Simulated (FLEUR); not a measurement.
# BIr (P-6m2) in FLEUR: further runs

Runs on BIr. Level: SCAN. Tasks: band structure, equation of state.

All numbers are computed with FLEUR MaX-R8.1 (later development tree); they aren't measurements. Logs are shortened: lines on timing, memory, paths and dates and some standing lists are left out, and cuts for length are marked.

## (1) The structure

It takes space group P-6m2 (No. 187, hexagonal). The conventional cell has a = 3.042 Å, b = 3.042 Å, c = 2.703 Å, α = 90.00°, β = 90.00°, γ = 120.00°. Ir (site symmetry -6m2) has 6 B at 2.22 Å as nearest neighbours. B (site symmetry -6m2) has 6 Ir at 2.22 Å as nearest neighbours.

The cell comes from a database or a generator and needn't be the stable form of this composition.

## (2) Band structure, SCAN

Contents of inp.xml:

```xml
<?xml version="1.0" encoding="UTF-8" standalone="no"?>
<fleurInput fleurInputVersion="0.39">
   <comment>
      BIr                                                                                                 
   </comment>
   <calculationSetup>
      <cutoffs Kmax="4.86" Gmax="15.1" GmaxXC="15.1" numbands="0"/>
      <scfLoop itmax="80" minDistance="0.0001" maxIterBroyd="30" imix="Anderson" alpha="0.05" precondParam="0.0" spinf="2.0" sdNocoIR="T"/>
      <coreElectrons ctail="F" frcor="F" kcrel="0" coretail_lmax="0"/>
      <xcFunctional name="LibXC" relativisticCorrections="F">
         <LibXCName exchange="mgga_x_scan" correlation="mgga_c_scan"/>
         <AuxGGA exchange="117" correlation="130"/>
      </xcFunctional>
      <magnetism jspins="1"/>
      <soc l_soc="F" theta="0.0" phi="0.0" spav="F"/>
      <expertModes spex="0" secvar="F"/>
      <geometryOptimization l_f="F" forcealpha="1.0" forcemix="BFGS" epsdisp="0.00001" epsforce="0.00001"/>
      <ldaU l_linMix="F" mixParam="0.05" spinf="1.0"/>
   </calculationSetup>
   <cell>
      <bzIntegration valenceElectrons="34.0" mode="hist" fermiSmearingEnergy="0.00183747">
         <kPointListSelection listName="default-1"/>
         <!-- k-points included here -->
         <xi:include xmlns:xi="http://www.w3.org/2001/XInclude" href="kpts.xml"> </xi:include>
      </bzIntegration>
[... 35 lines left out ...]
            <stateOccupation state="(2p1/2)" spinUp="0.166667" spinDown="0.166667"/>
            <stateOccupation state="(2p3/2)" spinUp="0.333333" spinDown="0.333333"/>
         </electronConfig>
         <energyParameters s="2" p="2" d="3" f="4"/>
         <lo type="SCLO" l="0" n="2" eDeriv="2"/>
         <lo type="SCLO" l="1" n="2" eDeriv="2"/>
         <lo type="SCLO" l="2" n="3" eDeriv="2"/>
      </species>
   </atomSpecies>
   <atomGroups>
      <atomGroup species="Iridium (Ir)">
         <relPos label="                   1">-1.000/3.000 1.000/3.000 .0000000000</relPos>
         <force calculate="T" relaxXYZ="TTT"/>
      </atomGroup>
      <atomGroup species="Boron (B)">
         <relPos label="                   2">.0000000000 .0000000000 1.000/2.000</relPos>
         <force calculate="T" relaxXYZ="TTT"/>
      </atomGroup>
   </atomGroups>
   <output dos="F" band="F" slice="F">
      <checks vchk="F" cdinf="F"/>
      <bandDOS minEnergy="-.5*Htr" maxEnergy="0.5*Htr" sigma="0.015" storeEVData="T"/>
      <vacuumDOS vacdos="F" integ="F" star="F" nstars="0" locx1="0.0" locy1="0.0" locx2="0.0" locy2="0.0" nstm="0" tworkf="0.0"/>
      <unfoldingBand unfoldBand="F" supercellX="1" supercellY="1" supercellZ="1"/>
      <plotting iplot="0" polar="F">
         <plot TwoD="T" vec1="  1.0  0.0  0.0" vec2="  0.0  1.0  0.0" vec3="  0.0  0.0  1.0" zero="  0.0  0.0  0.0" file="plot"/>
      </plotting>
      <chargeDensitySlicing numkpt="0" minEigenval="0.0" maxEigenval="0.0" nnne="0" pallst="F"/>
      <specialOutput eonly="F"/>
      <moessbauerParams electricFieldGradient="T" isomerShift="T" coreHyperfine="T" valenceHyperfine="T"/>
      <magneticCircularDichroism mcd="F" energyLo="-10.0" energyUp="0.0"/>
   </output>
  <!-- We include the file relax.xml here to enable relaxations (see documentation) -->
  <xi:include xmlns:xi="http://www.w3.org/2001/XInclude" href="relax.xml"> <xi:fallback/> </xi:include>
</fleurInput>
```

Contents of crystal.txt:

```
BIr
&input cartesian=F /
3.0421080792  0.0000000000  0.0000000000
-1.5210540396  2.6345428776  0.0000000000
0.0000000000  0.0000000000  2.7029723100
1.8897261246
1.0 1.0 1.0

2
77 0.6666666667  0.3333333333  0.0000000000
5 0.0000000000  0.0000000000  0.5000000000

&kpt div1=10 div2=10 div3=10 gamma=T /
```

Contents of inp.xml (bands):

```
<?xml version="1.0" encoding="UTF-8" standalone="no"?>
<fleurInput fleurInputVersion="0.39">
   <comment>
      BIr                                                                                                 
   </comment>
   <calculationSetup>
      <cutoffs Kmax="4.86" Gmax="15.1" GmaxXC="15.1" numbands="0"/>
      <scfLoop itmax="80" minDistance="0.0001" maxIterBroyd="30" imix="Anderson" alpha="0.05" precondParam="0.0" spinf="2.0" sdNocoIR="T"/>
      <coreElectrons ctail="F" frcor="F" kcrel="0" coretail_lmax="0"/>
      <xcFunctional name="LibXC" relativisticCorrections="F">
         <LibXCName exchange="mgga_x_scan" correlation="mgga_c_scan"/>
         <AuxGGA exchange="117" correlation="130"/>
      </xcFunctional>
      <magnetism jspins="1"/>
      <soc l_soc="F" theta="0.0" phi="0.0" spav="F"/>
      <expertModes spex="0" secvar="F"/>
      <geometryOptimization l_f="F" forcealpha="1.0" forcemix="BFGS" epsdisp="0.00001" epsforce="0.00001"/>
      <ldaU l_linMix="F" mixParam="0.05" spinf="1.0"/>
   </calculationSetup>
   <cell>
      <bzIntegration valenceElectrons="34.0" mode="hist" fermiSmearingEnergy="0.00183747">
         <kPointListSelection listName="path-1"/>
         <!-- k-points included here -->
         <xi:include xmlns:xi="http://www.w3.org/2001/XInclude" href="kpts.xml"> </xi:include>
      </bzIntegration>
      <!-- symmetry operations included here -->
[... 35 lines left out ...]
            <stateOccupation state="(2p3/2)" spinUp="0.333333" spinDown="0.333333"/>
         </electronConfig>
         <energyParameters s="2" p="2" d="3" f="4"/>
         <lo type="SCLO" l="0" n="2" eDeriv="2"/>
         <lo type="SCLO" l="1" n="2" eDeriv="2"/>
         <lo type="SCLO" l="2" n="3" eDeriv="2"/>
      </species>
   </atomSpecies>
   <atomGroups>
      <atomGroup species="Iridium (Ir)">
         <relPos label="                   1">-1.000/3.000 1.000/3.000 .0000000000</relPos>
         <force calculate="T" relaxXYZ="TTT"/>
      </atomGroup>
      <atomGroup species="Boron (B)">
         <relPos label="                   2">.0000000000 .0000000000 1.000/2.000</relPos>
         <force calculate="T" relaxXYZ="TTT"/>
      </atomGroup>
   </atomGroups>
   <output dos="F" band="T" slice="F">
      <checks vchk="F" cdinf="F"/>
      <bandDOS minEnergy="-.5*Htr" maxEnergy="0.5*Htr" sigma="0.015" storeEVData="T"/>
      <vacuumDOS vacdos="F" integ="F" star="F" nstars="0" locx1="0.0" locy1="0.0" locx2="0.0" locy2="0.0" nstm="0" tworkf="0.0"/>
      <unfoldingBand unfoldBand="F" supercellX="1" supercellY="1" supercellZ="1"/>
      <plotting iplot="0" polar="F">
         <plot TwoD="T" vec1="  1.0  0.0  0.0" vec2="  0.0  1.0  0.0" vec3="  0.0  0.0  1.0" zero="  0.0  0.0  0.0" file="plot"/>
      </plotting>
      <chargeDensitySlicing numkpt="0" minEigenval="0.0" maxEigenval="0.0" nnne="0" pallst="F"/>
      <specialOutput eonly="F"/>
      <moessbauerParams electricFieldGradient="T" isomerShift="T" coreHyperfine="T" valenceHyperfine="T"/>
      <magneticCircularDichroism mcd="F" energyLo="-10.0" energyUp="0.0"/>
   </output>
  <!-- We include the file relax.xml here to enable relaxations (see documentation) -->
  <xi:include xmlns:xi="http://www.w3.org/2001/XInclude" href="relax.xml"> <xi:fallback/> </xi:include>
</fleurInput>
```

Potentials or basis: all-electron, FLAPW.

Launch:

```bash
> inpgen -f crystal.txt -profile fastHighL
> # inp.xml edited to the form shown
> fleur_MPI
> fleur_MPI   # second run, on inp.xml (bands)
```

The log of the run:

```text
Welcome to FLEUR        (www.flapw.de)
      MaX-Release 8.1          (www.max-centre.eu)
 func_ids         267         263         267         263
 MetaGGA potential functional detected - V_tau will be computed
 Auxiliary Potential for radial basis: exchange=         117  correlation=         130
The functional 'SCAN exchange of Sun, Ruzsinszky, and Perdew' is an exchange functional, it belongs to the 'MGGA' family and is defined in the reference(s):
[1] J. Sun, A. Ruzsinszky, and J. P. Perdew.,  Phys. Rev. Lett. 115, 036402 (2015)
The functional 'SCAN correlation of Sun, Ruzsinszky, and Perdew' is a correlation functional, it belongs to the 'MGGA' family and is defined in the reference(s):
[1] J. Sun, A. Ruzsinszky, and J. P. Perdew.,  Phys. Rev. Lett. 115, 036402 (2015)
 Using same functional for VXC and EXC

 ========== k-point set info ==========
 Selected k-point list: default-1
 k-point list type: mesh
 10 x 10 x 10
 Number of k points: 84

 ------------Calculation Setup---------------------------
 Number of MPI-tasks      :            1
 Number of PE/node        :            1
 Number of OMP-threads    :            1
 Most efficient MPI parallelization for:
           1           2           3           4           6           7          12          14          21          28          42          84
 Additional eigenvalue parallelization possible
 Number of basis functions:          400
 Approximate size of matrices (H+S) per k-point:         0.005 GB
 --------------------------------------------------------
The functional 'Hammer, Hansen, and Norskov' is an exchange functional, it belongs to the 'GGA' family and is defined in the reference(s):
[1] B. Hammer, L. B. Hansen, and J. K. Nørskov.,  Phys. Rev. B 59, 7413 (1999)
The functional 'Perdew, Burke & Ernzerhof' is a correlation functional, it belongs to the 'GGA' family and is defined in the reference(s):
[1] J. P. Perdew, K. Burke, and M. Ernzerhof.,  Phys. Rev. Lett. 77, 3865 (1996)
[2] J. P. Perdew, K. Burke, and M. Ernzerhof.,  Phys. Rev. Lett. 78, 1396 (1997)
 Using same functional for VXC and EXC
 Using auxiliary GGA potential for the first iteration of MetaGGA calculation.
Nuclear radius smaller than smallest radial mesh point for atom type 2 -- skipping its core isomer shift
Nuclear radius smaller than smallest radial mesh point for atom type 2 -- skipping its isomer shift
 Reset of history
 Reset of history
 Iteration:     1   Distance:      55.28457364 me/bohr^3
The functional 'Hammer, Hansen, and Norskov' is an exchange functional, it belongs to the 'GGA' family and is defined in the reference(s):
[1] B. Hammer, L. B. Hansen, and J. K. Nørskov.,  Phys. Rev. B 59, 7413 (1999)
The functional 'Perdew, Burke & Ernzerhof' is a correlation functional, it belongs to the 'GGA' family and is defined in the reference(s):
[1] J. P. Perdew, K. Burke, and M. Ernzerhof.,  Phys. Rev. Lett. 77, 3865 (1996)
[2] J. P. Perdew, K. Burke, and M. Ernzerhof.,  Phys. Rev. Lett. 78, 1396 (1997)
 Using same functional for VXC and EXC
Nuclear radius smaller than smallest radial mesh point for atom type 2 -- skipping its core isomer shift
Nuclear radius smaller than smallest radial mesh point for atom type 2 -- skipping its isomer shift
 Iteration:     2   Distance:      52.26874023 me/bohr^3
The functional 'Hammer, Hansen, and Norskov' is an exchange functional, it belongs to the 'GGA' family and is defined in the reference(s):
[1] B. Hammer, L. B. Hansen, and J. K. Nørskov.,  Phys. Rev. B 59, 7413 (1999)
The functional 'Perdew, Burke & Ernzerhof' is a correlation functional, it belongs to the 'GGA' family and is defined in the reference(s):
[1] J. P. Perdew, K. Burke, and M. Ernzerhof.,  Phys. Rev. Lett. 77, 3865 (1996)
[2] J. P. Perdew, K. Burke, and M. Ernzerhof.,  Phys. Rev. Lett. 78, 1396 (1997)
 Using same functional for VXC and EXC
Nuclear radius smaller than smallest radial mesh point for atom type 2 -- skipping its core isomer shift
Nuclear radius smaller than smallest radial mesh point for atom type 2 -- skipping its isomer shift
 Iteration:     3   Distance:      49.55872065 me/bohr^3
The functional 'Hammer, Hansen, and Norskov' is an exchange functional, it belongs to the 'GGA' family and is defined in the reference(s):
[1] B. Hammer, L. B. Hansen, and J. K. Nørskov.,  Phys. Rev. B 59, 7413 (1999)
The functional 'Perdew, Burke & Ernzerhof' is a correlation functional, it belongs to the 'GGA' family and is defined in the reference(s):
[1] J. P. Perdew, K. Burke, and M. Ernzerhof.,  Phys. Rev. Lett. 77, 3865 (1996)
[2] J. P. Perdew, K. Burke, and M. Ernzerhof.,  Phys. Rev. Lett. 78, 1396 (1997)
 Using same functional for VXC and EXC
Nuclear radius smaller than smallest radial mesh point for atom type 2 -- skipping its core isomer shift
Nuclear radius smaller than smallest radial mesh point for atom type 2 -- skipping its isomer shift
 Iteration:     4   Distance:      12.94578135 me/bohr^3
The functional 'Hammer, Hansen, and Norskov' is an exchange functional, it belongs to the 'GGA' family and is defined in the reference(s):
[1] B. Hammer, L. B. Hansen, and J. K. Nørskov.,  Phys. Rev. B 59, 7413 (1999)
The functional 'Perdew, Burke & Ernzerhof' is a correlation functional, it belongs to the 'GGA' family and is defined in the reference(s):
[1] J. P. Perdew, K. Burke, and M. Ernzerhof.,  Phys. Rev. Lett. 77, 3865 (1996)
[2] J. P. Perdew, K. Burke, and M. Ernzerhof.,  Phys. Rev. Lett. 78, 1396 (1997)
 Using same functional for VXC and EXC
Nuclear radius smaller than smallest radial mesh point for atom type 2 -- skipping its core isomer shift
Nuclear radius smaller than smallest radial mesh point for atom type 2 -- skipping its isomer shift
 Iteration:     5   Distance:       3.65461081 me/bohr^3
The functional 'Hammer, Hansen, and Norskov' is an exchange functional, it belongs to the 'GGA' family and is defined in the reference(s):
[1] B. Hammer, L. B. Hansen, and J. K. Nørskov.,  Phys. Rev. B 59, 7413 (1999)
The functional 'Perdew, Burke & Ernzerhof' is a correlation functional, it belongs to the 'GGA' family and is defined in the reference(s):
[1] J. P. Perdew, K. Burke, and M. Ernzerhof.,  Phys. Rev. Lett. 77, 3865 (1996)
[2] J. P. Perdew, K. Burke, and M. Ernzerhof.,  Phys. Rev. Lett. 78, 1396 (1997)
[... 63 lines left out ...]
 Using same functional for VXC and EXC
Nuclear radius smaller than smallest radial mesh point for atom type 2 -- skipping its core isomer shift
Nuclear radius smaller than smallest radial mesh point for atom type 2 -- skipping its isomer shift
 Iteration:    13   Distance:       0.00163903 me/bohr^3
The functional 'Hammer, Hansen, and Norskov' is an exchange functional, it belongs to the 'GGA' family and is defined in the reference(s):
[1] B. Hammer, L. B. Hansen, and J. K. Nørskov.,  Phys. Rev. B 59, 7413 (1999)
The functional 'Perdew, Burke & Ernzerhof' is a correlation functional, it belongs to the 'GGA' family and is defined in the reference(s):
[1] J. P. Perdew, K. Burke, and M. Ernzerhof.,  Phys. Rev. Lett. 77, 3865 (1996)
[2] J. P. Perdew, K. Burke, and M. Ernzerhof.,  Phys. Rev. Lett. 78, 1396 (1997)
 Using same functional for VXC and EXC
Nuclear radius smaller than smallest radial mesh point for atom type 2 -- skipping its core isomer shift
Nuclear radius smaller than smallest radial mesh point for atom type 2 -- skipping its isomer shift
 Iteration:    14   Distance:       0.00035280 me/bohr^3
The functional 'Hammer, Hansen, and Norskov' is an exchange functional, it belongs to the 'GGA' family and is defined in the reference(s):
[1] B. Hammer, L. B. Hansen, and J. K. Nørskov.,  Phys. Rev. B 59, 7413 (1999)
The functional 'Perdew, Burke & Ernzerhof' is a correlation functional, it belongs to the 'GGA' family and is defined in the reference(s):
[1] J. P. Perdew, K. Burke, and M. Ernzerhof.,  Phys. Rev. Lett. 77, 3865 (1996)
[2] J. P. Perdew, K. Burke, and M. Ernzerhof.,  Phys. Rev. Lett. 78, 1396 (1997)
 Using same functional for VXC and EXC
Nuclear radius smaller than smallest radial mesh point for atom type 2 -- skipping its core isomer shift
Nuclear radius smaller than smallest radial mesh point for atom type 2 -- skipping its isomer shift
 Iteration:    15   Distance:       0.00033336 me/bohr^3
The functional 'Hammer, Hansen, and Norskov' is an exchange functional, it belongs to the 'GGA' family and is defined in the reference(s):
[1] B. Hammer, L. B. Hansen, and J. K. Nørskov.,  Phys. Rev. B 59, 7413 (1999)
The functional 'Perdew, Burke & Ernzerhof' is a correlation functional, it belongs to the 'GGA' family and is defined in the reference(s):
[1] J. P. Perdew, K. Burke, and M. Ernzerhof.,  Phys. Rev. Lett. 77, 3865 (1996)
[2] J. P. Perdew, K. Burke, and M. Ernzerhof.,  Phys. Rev. Lett. 78, 1396 (1997)
 Using same functional for VXC and EXC
Nuclear radius smaller than smallest radial mesh point for atom type 2 -- skipping its core isomer shift
Nuclear radius smaller than smallest radial mesh point for atom type 2 -- skipping its isomer shift
 Iteration:    16   Distance:       0.00006264 me/bohr^3

 ********************************************************************
 Run finished successfully
 Stop message:
   all done
 ********************************************************************
```

Wall time 2.1 min (1 thread of Intel Xeon at 2.70GHz, shared host); peak memory 0.11 GiB.

What came out:

* Free energy: -486601.6063 eV
* Band gap along the path: none (metal or under the smearing width)
* Valence electrons inside the program's atomic spheres: Ir 29.31; B 1.17 (radii Ir 2.4, B 1.48 bohr)

Levels at the corners of the path, in eV from the Fermi level:
```csv
point,band 13,band 14,band 15,band 16,band 17,band 18,band 19,band 20,band 21,band 22
Γ,-6.76,-5.33,-5.33,-1.15,-1.15,3.02,5.93,5.93,8.57,14.32
M,-7.91,-5.65,-3.93,-1.67,-1.56,0.35,1.05,7.61,11.64,12.52
K,-8.56,-5.65,-3.70,-2.32,-1.63,-1.09,0.92,8.72,13.98,14.41
Γ,-6.76,-5.33,-5.33,-1.15,-1.15,3.02,5.93,5.93,8.57,14.32
A,-8.08,-4.74,-4.74,-3.61,-3.61,1.90,4.88,4.88,10.24,13.56
L,-7.42,-6.18,-3.54,-1.07,-0.62,0.58,5.91,6.13,8.58,10.50
H,-8.19,-6.52,-3.09,-1.70,-0.06,3.86,5.13,5.93,6.70,7.94
A,-8.08,-4.74,-4.74,-3.61,-3.61,1.90,4.88,4.88,10.24,13.56
L,-7.42,-6.18,-3.54,-1.07,-0.62,0.58,5.91,6.13,8.58,10.50
M,-7.91,-5.65,-3.93,-1.67,-1.56,0.35,1.05,7.61,11.64,12.52
K,-8.56,-5.65,-3.70,-2.32,-1.63,-1.09,0.92,8.72,13.98,14.41
H,-8.19,-6.52,-3.09,-1.70,-0.06,3.86,5.13,5.93,6.70,7.94
```

Core levels (eV from the Fermi level):
```csv
atom,levels
1 Ir,"1s1/2 -76019.4, 2s1/2 -13284.2, 2p1/2 -12722.3, 2p3/2 -11094.6, 3s1/2 -3103.0, 3p1/2 -2851.8, 3p3/2 -2495.4, 4s1/2 -657.9, 3d3/2 -2077.3, 3d5/2 -2000.3, 4p1/2 -552.1, 4p3/2 -467.8, 4d3/2 -294.5, 4d5/2 -278.9"
2 B,1s1/2 -175.2
```

Caveat: the meta-GGA is that of a development version, with a GGA for the radial functions and cores and without core tails; spin-orbit coupling is left out, which moves the levels of the heavy elements.

(Continued in part 2 of 2.)
